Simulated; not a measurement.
The system is SnAs.

```
CELL_PARAMETERS angstrom
0.00000 2.84050 2.84050
2.84050 0.00000 2.84050
2.84050 2.84050 0.00000
ATOMIC_POSITIONS crystal
Sn 0.00000 0.00000 0.00000
As 0.50000 0.50000 0.50000
```

```yaml
Program: an electronic-structure code
Task: relaxation of cell and atoms
Functional: BLYP
Dispersion: D4
Potentials_or_basis: built-in PAW
Cutoff: "420 eV (not typed: the program's choice for these potentials)"
k_mesh: 8 × 8 × 8
Occupations: fermi-dirac, width 0.05 eV
Spin: no spin polarisation
```

At the start: volume 22.92 Å³/atom.

Problem. Where does the relaxation end?

Solution. It ends after 5 steps and the volume is 24.26 Å³/atom (+5.9 %); space group Fm-3m (No. 225, to 0.05 Å).

Step by step:
| step | energy change (eV) | largest force (eV/Å) | volume (Å³) |
| --- | --- | --- | --- |
| 1 | 0.0000 | 0.0000 | 45.84 |
| 2 | -0.0082 | 0.0000 | 51.03 |
| 3 | -0.0321 | 0.0000 | 48.77 |
| 4 | -0.0324 | 0.0000 | 48.53 |
| 5 | -0.0330 | 0.0000 | 48.53 |

Final structure:
```cif
data_structure
_symmetry_space_group_name_H-M 'P 1'
_symmetry_Int_Tables_number 1
_cell_length_a 4.0942
_cell_length_b 4.0942
_cell_length_c 4.0942
_cell_angle_alpha 60.000
_cell_angle_beta 60.000
_cell_angle_gamma 60.000
_cell_volume 48.53
loop_
_atom_site_label
_atom_site_type_symbol
_atom_site_fract_x
_atom_site_fract_y
_atom_site_fract_z
_atom_site_occupancy
Sn1 Sn 0.00000 0.00000 0.00000 1
As1 As 0.50000 0.50000 0.50000 1
```

Caveat: the plane-wave basis is chosen anew once the cell has moved, so the energies of steps on either side of that aren't comparable; the PAW data sets come from PBE, with cores solved anew for the run's functional, which leaves a small shift of forces and pressure.

The BLYP+D4 cell relaxation behind this (2 atoms in its input) took 4.1 s of wall time on 2 threads of Arm Neoverse V1, with a peak memory of 0.34 GiB. Launch command: `dft run input.yaml --threads 2 --pin off --max-ram 5632MiB --backend cpu --events-out ev --progress --plain --runs-dir out`. The host was shared, and the program was a development build.
